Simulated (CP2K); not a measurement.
Crystal: SiO2.

```xyz
12
Lattice="6.9333 0.0000 0.0000 -5.1616 4.6291 0.0000 -2.3663 -1.7479 6.2782" Properties=species:S:1:pos:R:3 pbc="T T T"
Si   -3.7402    4.0850    0.2610
Si    3.1455   -1.2039    6.0172
Si   -3.8756    1.4833    4.6787
Si    3.2810    1.3978    1.5995
O     1.6046    4.1925    0.0000
O     3.0022    1.0040    3.1391
O    -5.3749    1.8365    5.1825
O     4.6330    0.6598    1.0957
O    -3.4787    3.0044    1.4445
O    -2.9323    2.7952    4.8337
O    -3.2755    0.2730    5.5797
O     2.0261    0.8975    0.6985
```

Base run:

- Program: CP2K 2026.2
- Functional: OLYP
- Potentials or basis: POTENTIAL_UZH Si GTH-PBE-q4, O GTH-PBE-q6; DZVP-MOLOPT-PBE-GTH basis
- Density cutoff: 11565 eV
- k mesh: 5 × 5 × 5
- Occupations: fermi-dirac, width 0.05 eV
- Spin: no spin polarisation

Its results: band gap on the k mesh 6.72 eV, indirect (least direct gap 6.96 eV); pressure 1.7 GPa.

Q: After a change of settings the same cell gave: band gap on the k mesh 6.46 eV, indirect (least direct gap 6.73 eV); pressure 2.6 GPa. Which change was it?
A. functional from OLYP to TASK
B. functional from OLYP to BEEF-vdW
C. functional from OLYP to PBEsol

A: C.

Caveats: the potentials were made for another functional, which shifts forces and pressure; an odd mesh through Γ misses points on the zone boundary, where band edges often lie; the basis of atomic orbitals isn't converged, which shifts pressures, moduli and gaps.

Runs at the PBE level aren't shown here.

Cost: 6 timed runs behind this (inputs of 12 atoms) needed 63 s to 2.4 min of wall time each (median 95 s), on 2 MPI ranks of Arm Neoverse V1. For example: PBEsol single point, 74 s; BEEF-vdW single point, 99 s; OLYP single point, 2 min; TASK single point, 2.4 min. Launch command: `OMP_NUM_THREADS=1 mpirun -n 2 cp2k.psmp -i sio2_scf.inp -o sio2_scf.out`. Each time covers all that its run computed. The hosts were shared, so the times are rough.
